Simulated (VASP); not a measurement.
Write the native input for VASP 6.6.1 that does the following.

* Task: band structure
* Functional: PBE
* Potentials or basis: VASP PAW PBE potentials, release 64 (Al, O)
* Cutoff: 520 eV
* k mesh: 5 × 5 × 5
* Occupations: fermi-dirac, width 0.05 eV
* Spin: no spin polarisation
* Further INCAR settings: ALGO = Normal; EDIFF = 1e-06

Crystal: Al2O3.

```
Al O
1.0
     2.39880    1.38495    4.46271
    -2.39880    1.38495    4.46271
     0.00000   -2.76990    4.46271
Al O
4 6
Cartesian
  0.0000 0.0000 9.2806
  0.0000 0.0000 4.1075
  0.0000 0.0000 6.6941
  0.0000 0.0000 0.0000
  -0.6910 -1.2973 5.4640
  -1.4690 -0.0502 7.9241
  0.7780 -1.2471 7.9241
  -0.7780 1.2471 5.4640
  1.4690 0.0502 5.4640
  0.6910 1.2973 7.9241
```

Measurements of this composition are mostly on another form, of space group No. 167.

These files were run (other wordings do the same):

POSCAR

```
Al2O3
1.0
    2.3988000139      1.3849478338      4.4627087000
   -2.3988000139      1.3849478338      4.4627087000
    0.0000000000     -2.7698956675      4.4627087000
Al O
4 6
Direct
    0.6931981500      0.6931981500      0.6931981500
    0.3068018500      0.3068018500      0.3068018500
    0.5000000000      0.5000000000      0.5000000000
    0.0000000000      0.0000000000      0.0000000000
    0.1079725200      0.3960377100      0.7203614700
    0.2796385300      0.8920274800      0.6039622900
    0.6039622900      0.2796385300      0.8920274800
    0.3960377100      0.7203614700      0.1079725200
    0.7203614700      0.1079725200      0.3960377100
    0.8920274800      0.6039622900      0.2796385300
```

INCAR.step1

```
  PREC = Accurate
  ENCUT = 520
  EDIFF = 1E-6
  ISMEAR = -1
  SIGMA = 0.05
  LREAL = False
  LASPH = True
  NELM = 100
  ALGO = Normal
  ISIF = 2
  LWAVE = False
  LCHARG = True
  GGA = PE
```

KPOINTS.step1

```
regular mesh
0
Gamma
  5 5 5
```

INCAR.step2

```
  PREC = Accurate
  ENCUT = 520
  EDIFF = 1E-6
  ISMEAR = 0
  SIGMA = 0.05
  LREAL = False
  LASPH = True
  NELM = 100
  ALGO = Normal
  ISIF = 2
  LWAVE = False
  LCHARG = False
  GGA = PE
  ICHARG = 11
```

KPOINTS.step2

```
path GLB1,BZGX,QFP1Z,LP
10
line-mode
reciprocal
 0.0000000000  0.0000000000  0.0000000000  G
 0.5000000000  0.0000000000  0.0000000000  L

 0.5000000000  0.0000000000  0.0000000000  L
 0.5000000000  0.2308730922 -0.2308730922  B1

 0.7691269078  0.5000000000  0.2308730922  B
 0.5000000000  0.5000000000  0.5000000000  Z

 0.5000000000  0.5000000000  0.5000000000  Z
 0.0000000000  0.0000000000  0.0000000000  G

 0.0000000000  0.0000000000  0.0000000000  G
 0.3654365461  0.0000000000 -0.3654365461  X

 0.6345634539  0.3654365461  0.0000000000  Q
 0.5000000000  0.5000000000  0.0000000000  F

 0.5000000000  0.5000000000  0.0000000000  F
 0.6345634539  0.6345634539  0.2308730922  P1

 0.6345634539  0.6345634539  0.2308730922  P1
 0.5000000000  0.5000000000  0.5000000000  Z

 0.5000000000  0.0000000000  0.0000000000  L
 0.7691269078  0.3654365461  0.3654365461  P
```

Potentials or basis: VASP PAW PBE potentials, release 64 (Al, O).

Run with:

```sh
$ cat potpaw_PBE.64/Al/POTCAR potpaw_PBE.64/O/POTCAR > POTCAR
$ cp INCAR.step1 INCAR
$ cp KPOINTS.step1 KPOINTS
$ mpirun -np 1 vasp_std > vasp.out
$ cp INCAR.step2 INCAR
$ cp KPOINTS.step2 KPOINTS
$ mpirun -np 1 vasp_std > vasp.out
```

Results of the run:

* Band gap on the k mesh: 6.07 eV, indirect (least direct gap 6.09 eV)
* Band gap along the path: 6.06 eV, indirect (least direct gap 6.09 eV)

Caveat: the log is that of the step along the path at fixed density, whose energy, stress, charges and moments have no meaning.

Run time: 3.7 min on 1 thread of Intel(R) Xeon(R) Platinum 8375C CPU @ 2.90GHz (Ice Lake), with other jobs on the host, peak memory 0.33 GiB.
